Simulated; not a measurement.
# ZrN: stiffness from strained cells, part 4 of 4

How stiff is the crystal, and how unevenly? Runs: cell and atoms relaxed (PAW); reference run (PAW); cell relaxed at 20 GPa (PAW); at 20 GPa (PAW).

DFT r²SCAN. The steps go on from the part before.

## 5. At 20 GPa, PAW

The COD entry's cell or inner coordinates are ideal or old and differ from later refinements, so a difference from it is no clean test against experiment.

Contents of input.yaml:

```yaml
crystal:
  lattice:
    - [0.0, 2.24317007438, 2.24317007438]
    - [2.24317007438, 0.0, 2.24317007438]
    - [2.24317007438, 2.24317007438, 0.0]
  atoms:
    - { symbol: Zr, position: [0.5, 0.5, 0.5] }
    - { symbol: "N", position: [0.0, 0.0, 0.0] }
kpoints:
  mp_grid: { grid: [16, 16, 16] }
scf:
  occupations: { method: fermi_dirac, width: 0.1 }
hamiltonian:
  xc: r2scan
  pseudopotentials: { kind: paw }
elastic:
  mode: relaxed_ion
  stencil: four_point
  amplitude: 0.003
```

Command:

```console
$ dft run input.yaml --threads 1 --pin off --max-ram 2560MiB --backend cpu --events-out ev --progress --plain --runs-dir out
```

What it wrote:

```text
Engine: dft
Pseudopotentials: kind: paw
Pseudopotential: Zr, paw, valence charge 12, recommended cutoff 500 eV (meta_gga), Zr.paw
Pseudopotential: N, paw, valence charge 5, recommended cutoff 500 eV (meta_gga), N.paw
Functional definition: r2SCAN
  parameter k0 = 0.174
  parameter k1 = 0.065
  parameter a1 = 4.9479
  exchange = r2scan_x(k0 = k0, k1 = k1, a1 = a1)
  correlation = r2scan_c
Crystal: 2 atoms, lattice volume = 22.574 Å³
Basis set: ecut = 500 eV, 537 PW (Γ), exchange–correlation on 96×96×96 points (64 copies of the dense FFT grid, shifted against one another)
Bands: 13, of which v1, the nominal top of the filled ones, is band 9 counted from 1 (8 counted from 0)
Symmetry: 48 space group operations
Space group: Fm-3m (ITA 225), of the structure as read, at distance tolerance 2.8e-5 Å
k-points: 145 of 4096
Non-local potential: Zr, projectors of the file, l = 0: 3, l = 1: 2, l = 2: 2, l = 3: 2
Non-local potential: N, projectors of the file, l = 0: 2, l = 1: 2, l = 2: 1
PAW form: soft (Blöchl's): semilocal exchange-correlation on the pseudo side does not see the compensation charge
PAW frozen core: Zr, regenerated for the run's functional (the file was generated under x = pbe(κ = 0.804, μ = 0.2195149727645171), c = pbe(β = 0.06672455060314922))
PAW frozen core: N, regenerated for the run's functional (the file was generated under x = pbe(κ = 0.804, μ = 0.2195149727645171), c = pbe(β = 0.06672455060314922))
PAW one-centre angular grid: Zr, 590 points (default); XC on 160 Gauss nodes
PAW one-centre angular grid: N, 302 points (default); XC on 160 Gauss nodes
Initial density: superposition of atomic densities (neutral atoms: chi_scale 0, normalization atom), corrected by the library's trained network
Initial wavefunctions: pseudopotential atomic-orbital guess
Functional: x = r2scan, c = r2scan; τ floored in thin density (d = 2e-4 eV/Å³)
SCF iter   1: F=—  HF=-4583.555099 eV  |F-HF|=—  |Δ(HF+E_count)|=         —  Δρ=1.17e-2  dr2=3.47e-2  dr2_τ=1.41e-1  ethr=1.77e-3  ⟨swp⟩=5.0  Hψ=9720  notcnv=0
preconditioner: auto → none  [metal: Δε(μ)=0.054 eV  Ē_g=20.242 eV  σ=0.100 eV  W_gap=0.14  n_scr=8 (ndim 8)  ℏωp=30.3 eV  f_vac=0.000  D(μ)=0.57/eV (n_scr^D=0)  sad-step TF]
SCF iter   2: F=—  HF=-4583.643312 eV  |F-HF|=—  |Δ(HF+E_count)|=   8.82e-2  Δρ=7.32e-3  dr2=1.12e-2  dr2_τ=4.31e-4  ethr=2.04e-4  ⟨swp⟩=2.0  Hψ=4346  notcnv=0  defer=4
SCF iter   3: F=—  HF=-4583.642742 eV  |F-HF|=—  |Δ(HF+E_count)|=   5.70e-4  Δρ=2.71e-3  dr2=1.78e-3  dr2_τ=1.35e-4  ethr=6.60e-5  ⟨swp⟩=2.0  Hψ=2867  notcnv=0  defer=4
SCF iter   4: F=—  HF=-4583.642438 eV  |F-HF|=—  |Δ(HF+E_count)|=   3.04e-4  Δρ=8.13e-4  dr2=1.59e-4  dr2_τ=3.10e-5  ethr=1.05e-5  ⟨swp⟩=2.0  Hψ=2513  notcnv=0  defer=4
SCF iter   5: F=—  HF=-4583.642411 eV  |F-HF|=—  |Δ(HF+E_count)|=   2.68e-5  Δρ=4.20e-4  dr2=4.52e-5  dr2_τ=7.55e-7  ethr=9.34e-7  ⟨swp⟩=1.1  Hψ=1955  notcnv=0  defer=4
SCF iter   6: F=—  HF=-4583.642406 eV  |F-HF|=—  |Δ(HF+E_count)|=   4.82e-6  Δρ=1.15e-4  dr2=3.56e-6  dr2_τ=5.91e-8  ethr=2.66e-7  ⟨swp⟩=2.3  Hψ=2405  notcnv=0  defer=4
SCF iter   7: F=—  HF=-4583.642406 eV  |F-HF|=—  |Δ(HF+E_count)|=   6.33e-7  Δρ=1.03e-5  dr2=2.86e-8  dr2_τ=3.52e-10  ethr=2.09e-8  ⟨swp⟩=2.0  Hψ=2423  notcnv=0  defer=4
SCF iter   8: F=—  HF=-4583.642406 eV  |F-HF|=—  |Δ(HF+E_count)|=   7.34e-8  Δρ=6.08e-7  dr2=4.79e-11  dr2_τ=2.04e-11  ethr=1.68e-10  ⟨swp⟩=2.5  Hψ=3044  notcnv=0  defer=4
SCF iter   9: F=—  HF=-4583.642406 eV  |F-HF|=—  |Δ(HF+E_count)|=  3.55e-11  Δρ=2.23e-7  dr2=9.79e-12  dr2_τ=3.89e-13  ethr=2.82e-13 (applied; sched 1.00e-12)  ⟨swp⟩=2.6  Hψ=3145  notcnv=0  defer=4
SCF iter  10: F=—  HF=-4583.642406 eV  |F-HF|=—  |Δ(HF+E_count)|=  5.46e-12  Δρ=3.21e-8  dr2=2.60e-13  dr2_τ=3.08e-14  ethr=5.76e-14 (applied; sched 1.00e-12)  ⟨swp⟩=2.0  Hψ=2591  notcnv=0  defer=4
[... 1 line left out ...]
SCF 1 converged in 11 iterations: F = -4583.642406 eV  dr2 = 1.33e-15
Initial density: handed on by an earlier stage of this run
Initial wavefunctions: those handed on with the density
[... 2 lines left out ...]
preconditioner: auto → none  [metal: Δε(μ)=0.030 eV  Ē_g=20.186 eV  σ=0.100 eV  W_gap=0.07  n_scr=8 (ndim 8)  ℏωp=30.3 eV  f_vac=0.000  D(μ)=0.58/eV (n_scr^D=0)]
[... 1 line left out ...]
SCF 2 converged in 2 iterations: F = -4583.642406 eV  dr2 = 7.35e-16
Crystal: 2 atoms, lattice volume = 22.439 Å³
Symmetry: 16 space group operations
k-points: 349 of 4096
[... 2 lines left out ...]
preconditioner: auto → none  [metal: Δε(μ)=0.013 eV  Ē_g=20.238 eV  σ=0.100 eV  W_gap=0.03  n_scr=8 (ndim 8)  ℏωp=30.4 eV  f_vac=0.000  D(μ)=0.58/eV (n_scr^D=0)]
[... 8 lines left out ...]
SCF 3 converged in 9 iterations: F = -4583.623593 eV  dr2 = 4.62e-14
Crystal: 2 atoms, lattice volume = 22.710 Å³
Basis set: ecut = 500 eV, 561 PW (Γ), exchange–correlation on 96×96×96 points (64 copies of the dense FFT grid, shifted against one another)
[... 2 lines left out ...]
preconditioner: auto → none  [metal: Δε(μ)=0.008 eV  Ē_g=20.160 eV  σ=0.100 eV  W_gap=0.02  n_scr=8 (ndim 8)  ℏωp=30.2 eV  f_vac=0.000  D(μ)=0.58/eV (n_scr^D=0)]
[... 7 lines left out ...]
SCF 4 converged in 8 iterations: F = -4583.657440 eV  dr2 = 7.41e-15
Crystal: 2 atoms, lattice volume = 22.642 Å³
Basis set: ecut = 500 eV, 545 PW (Γ), exchange–correlation on 96×96×96 points (64 copies of the dense FFT grid, shifted against one another)
[... 1 line left out ...]
preconditioner: auto → none  [metal: Δε(μ)=0.005 eV  Ē_g=20.171 eV  σ=0.100 eV  W_gap=0.01  n_scr=8 (ndim 8)  ℏωp=30.2 eV  f_vac=0.000  D(μ)=0.58/eV (n_scr^D=0)]
[... 3 lines left out ...]
SCF 5 converged in 4 iterations: F = -4583.650379 eV  dr2 = 7.38e-14
Crystal: 2 atoms, lattice volume = 22.507 Å³
[... 1 line left out ...]
preconditioner: auto → none  [metal: Δε(μ)=0.015 eV  Ē_g=20.216 eV  σ=0.100 eV  W_gap=0.04  n_scr=8 (ndim 8)  ℏωp=30.3 eV  f_vac=0.000  D(μ)=0.58/eV (n_scr^D=0)]
[... 3 lines left out ...]
SCF 6 converged in 4 iterations: F = -4583.633487 eV  dr2 = 1.13e-14
Basis set: ecut = 500 eV, 549 PW (Γ), exchange–correlation on 96×96×96 points (64 copies of the dense FFT grid, shifted against one another)
Symmetry: 8 space group operations
k-points: 621 of 4096
[... 2 lines left out ...]
preconditioner: auto → none  [metal: Δε(μ)=0.005 eV  Ē_g=20.197 eV  σ=0.100 eV  W_gap=0.01  n_scr=8 (ndim 8)  ℏωp=30.3 eV  f_vac=0.000  D(μ)=0.58/eV (n_scr^D=0)]
[... 8 lines left out ...]
SCF 7 converged in 9 iterations: F = -4583.642031 eV  dr2 = 6.24e-14
[... 8 lines left out ...]
SCF 8 converged in 7 iterations: F = -4583.642031 eV  dr2 = 3.63e-15
SCF iter   1: F=—  HF=-4583.642310 eV  |F-HF|=—  |Δ(HF+E_count)|=         —  Δρ=9.09e-6  dr2=3.33e-10  dr2_τ=5.40e-11  ethr=1.00e-12  ⟨swp⟩=9.1  Hψ=59673  notcnv=0  defer=10
preconditioner: auto → none  [metal: Δε(μ)=0.000 eV  Ē_g=20.187 eV  σ=0.100 eV  W_gap=0.00  n_scr=8 (ndim 8)  ℏωp=30.3 eV  f_vac=0.000  D(μ)=0.58/eV (n_scr^D=0)]
SCF iter   2: F=—  HF=-4583.642310 eV  |F-HF|=—  |Δ(HF+E_count)|=   7.14e-8  Δρ=4.55e-6  dr2=8.25e-11  dr2_τ=1.58e-9  ethr=1.00e-12  ⟨swp⟩=2.0  Hψ=17826  notcnv=0  defer=9
SCF iter   3: F=—  HF=-4583.642310 eV  |F-HF|=—  |Δ(HF+E_count)|=   3.05e-8  Δρ=1.39e-7  dr2=3.40e-12  dr2_τ=6.10e-13  ethr=4.86e-13 (applied; sched 1.00e-12)  ⟨swp⟩=2.0  Hψ=12930  notcnv=0  defer=9
SCF iter   4: F=—  HF=-4583.642310 eV  |F-HF|=—  |Δ(HF+E_count)|=  3.64e-12  Δρ=6.51e-8  dr2=6.40e-13  dr2_τ=1.28e-13  ethr=2.00e-14 (applied; sched 1.00e-12)  ⟨swp⟩=2.0  Hψ=10831  notcnv=0  defer=10
SCF iter   5: F=-4583.642310 eV  HF=-4583.642310 eV  |F-HF|=2.73e-12  |Δ(HF+E_count)|=  9.09e-13  Δρ=2.12e-8  dr2=4.82e-14  dr2_τ=5.00e-15  ethr=1.00e-12  ⟨swp⟩=3.0  Hψ=28940  notcnv=0
SCF 9 converged in 5 iterations: F = -4583.642310 eV  dr2 = 4.82e-14
SCF iter   1: F=—  HF=-4583.642310 eV  |F-HF|=—  |Δ(HF+E_count)|=         —  Δρ=9.09e-6  dr2=3.33e-10  dr2_τ=5.38e-11  ethr=1.00e-12  ⟨swp⟩=9.3  Hψ=61939  notcnv=0  defer=12
SCF iter   2: F=—  HF=-4583.642310 eV  |F-HF|=—  |Δ(HF+E_count)|=   7.14e-8  Δρ=4.55e-6  dr2=8.26e-11  dr2_τ=1.58e-9  ethr=1.00e-12  ⟨swp⟩=2.0  Hψ=17838  notcnv=0  defer=10
SCF iter   3: F=—  HF=-4583.642310 eV  |F-HF|=—  |Δ(HF+E_count)|=   3.05e-8  Δρ=1.40e-7  dr2=3.46e-12  dr2_τ=6.18e-13  ethr=4.86e-13 (applied; sched 1.00e-12)  ⟨swp⟩=2.0  Hψ=12930  notcnv=0  defer=10
SCF iter   4: F=—  HF=-4583.642310 eV  |F-HF|=—  |Δ(HF+E_count)|=  4.55e-12  Δρ=6.51e-8  dr2=6.34e-13  dr2_τ=1.27e-13  ethr=2.04e-14 (applied; sched 1.00e-12)  ⟨swp⟩=2.0  Hψ=10823  notcnv=0  defer=10
SCF iter   5: F=-4583.642310 eV  HF=-4583.642310 eV  |F-HF|=1.82e-12  |Δ(HF+E_count)|=    0.00e0  Δρ=2.10e-8  dr2=4.63e-14  dr2_τ=4.78e-15  ethr=1.00e-12  ⟨swp⟩=2.9  Hψ=28855  notcnv=0
SCF 10 converged in 5 iterations: F = -4583.642310 eV  dr2 = 4.63e-14
SCF converged after 2 iterations
Free energy (F): -4583.642406 eV
Harris-Foulkes:  -4583.642406 eV  (|F-HF|=0.00e0)
Internal energy: -4583.623464 eV  (E = F + TS)
E sigma→0 (E₀):  -4583.632935 eV
Entropy (-TS):   -0.018942 eV (-9.471 meV/atom)
Fermi energy:    19.152198 eV
--- Per-component energies (eV) ---
  E_band       = -17.016681
  E_kinetic    = 472.796026
  E_local      = -584.449527  (includes V_loc(G=0)·N_el)
  E_nonlocal   = 122.542110
  E_hartree    = 177.785908
  E_xc         = -219.403103
  E_vxc        = -301.079872  (∫ρ·V_xc dr)
  E_paw        = -3099.349165  (= ΣΔE_a)
  E_vpaw       = -99.698685  (= ΣTr[D̂ρ^β])
  E_aug_tail   = 0.000021  (compensation charges beyond the density's cutoff)
  E_vtau       = 17.301430  (kinetic-family band-sum trace: ∫τ·v_τ [+ j·A + Jᵃ·Aᵃ] dr)
  E_ewald      = -1453.351427
  E_core_change = -0.194306  (= ΣΔE_core)
  E_smearing   = -0.018942  (= −TS)
  E_closure    = 0.000000  (closes the sum)
  Σ components = -4583.642406   (vs F -4583.642406, Δ=0.00e0)
--- Forces (eV/Å), atoms counted from 1 ---
  atom   1  Zr     0.00000000     0.00000000    -0.00000000
  atom   2  N     -0.00000000     0.00000000     0.00000000
  max |Σ_I F_I| component: 2.91e-29 eV/Å
--- Stress (GPa, compression-positive) ---
       19.972167       0.000000      -0.000000
       -0.000000      19.972167      -0.000000
       -0.000000       0.000000      19.972167
  P = ⅓ Tr σ = 19.9722 GPa (199.722 kbar)
--- Band table (eV; the first three rows and the last of 145) ---
  k-point 0: bands = ["-32.1561", "-8.9959", "-8.9959", "-8.9959", "1.4207", "16.0194", "16.0194", "16.0194", "18.7249", "18.7249", "18.7249", "20.9528", "20.9528"]
  k-point 1: bands = ["-32.1488", "-9.0627", "-9.0001", "-9.0001", "1.5166", "15.6726", "15.7666", "15.7666", "18.8521", "18.8571", "18.8571", "21.2782", "21.2782"]
  k-point 2: bands = ["-32.1278", "-9.2477", "-9.0120", "-9.0120", "1.7874", "14.8612", "15.1853", "15.1853", "19.1142", "19.2030", "19.2030", "22.1163", "22.1163"]
  k-point 144: bands = ["-31.8954", "-9.8139", "-9.8139", "-9.5489", "2.5786", "13.0237", "13.9757", "13.9757", "20.2693", "20.2693", "24.2132", "24.4960", "25.8727"]
--- Elastic constants: 2 strain directions × 4 members + reference (group order 48) ---
  dense FFT box of the reference and of every strained cell: 24×24×24
  strains applied: 11, 23; error gains: componentwise 1.00 (the most a stress slope's error grows in a printed constant), spectral 1.73 (1 for all six strains in a standard setting)
  C = ∂σ_k/∂η_j (tension-positive GPa; Voigt order 11 22 33 23 13 12):
       743.375    144.545    144.545      0.000     -0.000     -0.000
       144.545    743.375    144.545      0.000     -0.000     -0.000
       144.545    144.545    743.375      0.000      0.000      0.000
        -0.000      0.000      0.000    136.553      0.000     -0.000
        -0.000      0.000      0.000      0.000    136.553      0.000
        -0.000      0.000     -0.000     -0.000     -0.000    136.553
  reference stress σ⁰ (GPa):    -19.972    -19.972    -19.972     -0.000      0.000      0.000
  C* (energy form; C + prestress term) asymmetry max|C*_kj − C*_jk| = 1.137e-13 GPa — a small one proves nothing (zero by symmetry where the batch's group is 432, −43m or m−3m); a large one is finite-difference/SCF noise where every solve meets its electron count
  moduli (Voigt/Reuss/Hill, GPa): K = 344.15/344.15/344.15   G = 201.70/174.53/188.11   E = 477.36   ν = 0.269
  mechanically stable: yes (min eigenvalue of sym C = 136.55 GPa)
  strain η (Voigt 11):  stress-route row diagonal C_11 = 743.37 GPa, energy-path curvature d²(F+E_count+ΔE)/dδ²/Ω₀ = 743.39 GPa
    cells at ±δ against ±2δ: C11 743.48 and 743.79 GPa, apart by 0.04 % of the column's largest entry
         δ    σ_11 (GPa)             F (eV)   n_scf  n_hpsi   n_pw
    -6.000e-3     -24.5758       -4583.6235935       9   98465    588   relax 0 steps, max|allowed force component| 1.24e-29 eV/Å
    -3.000e-3     -22.2378       -4583.6334869       4   73419    588   relax 0 steps, max|allowed force component| 1.08e-29 eV/Å
     3.000e-3     -17.7769       -4583.6503790       4   74845    588   relax 0 steps, max|allowed force component| 9.66e-30 eV/Å
     6.000e-3     -15.6504       -4583.6574401       8   86644    592   relax 0 steps, max|allowed force component| 9.86e-30 eV/Å
  strain η (Voigt 23):  stress-route row diagonal C_44 = 136.55 GPa, energy-path curvature d²(F+E_count+ΔE)/dδ²/Ω₀ = 146.54 GPa
    cells at ±δ against ±2δ: C44 136.56 and 136.60 GPa, apart by 0.02 % of the column's largest entry
         δ    σ_23 (GPa)             F (eV)   n_scf  n_hpsi   n_pw
    -6.000e-3      -0.8196       -4583.6420307       9  174687    588   relax 0 steps, max|allowed force component| 4.36e-29 eV/Å
    -3.000e-3      -0.4097       -4583.6423102       5  141065    588   relax 0 steps, max|allowed force component| 2.28e-29 eV/Å
     3.000e-3       0.4097       -4583.6423102       5  138890    588   relax 0 steps, max|allowed force component| 5.50e-29 eV/Å
     6.000e-3       0.8196       -4583.6420307       7  165216    588   relax 0 steps, max|allowed force component| 2.21e-29 eV/Å
```

It took 1.9 min on 1 thread of Arm Neoverse V2, shared host; peak memory 0.56 GiB.

C in GPa (Voigt order xx, yy, zz, yz, xz, xy):

```
743.4 144.5 144.5   0.0   0.0   0.0
144.5 743.4 144.5   0.0   0.0   0.0
144.5 144.5 743.4   0.0   0.0   0.0
  0.0   0.0   0.0 136.6   0.0   0.0
  0.0   0.0   0.0   0.0 136.6   0.0
  0.0   0.0   0.0   0.0   0.0 136.6
```

## 6. All runs together

```
              run    C11    C12    C44      K      G      E  Poisson ratio
ions relaxed, PAW  554.8  115.8  129.8  262.2  160.4  399.7          0.246
   at 20 GPa, PAW  743.4  144.5  136.6  344.2  188.1  477.4          0.269
```

Constants and moduli in GPa; K, G and E are Hill averages.

## 7. Results

The summary covers parts 1 to 4.

| quantity | value |
| --- | --- |
| C11 (PAW) | 555 GPa |
| C12 (PAW) | 116 GPa |
| C44 (PAW) | 130 GPa |
| bulk, shear and Young's modulus | 262, 160, 400 GPa |
| Debye temperature from sound speeds | 674 K |
| universal anisotropy index | 0.34 |

What this shows: All eigenvalues are positive, so the crystal is mechanically stable; by PAW K = 262 and G = 160 GPa, K/G = 1.63, on the brittle side of Pugh's rough line at 1.75, which was drawn for metals. Young's modulus runs from 334 to 515 GPa with direction. At 20 GPa K rises to 344 GPa. Cautions: frozen-core PAW files fitted under PBE, their cores solved anew for the functional of the run; responses of metals move with mesh and smearing.
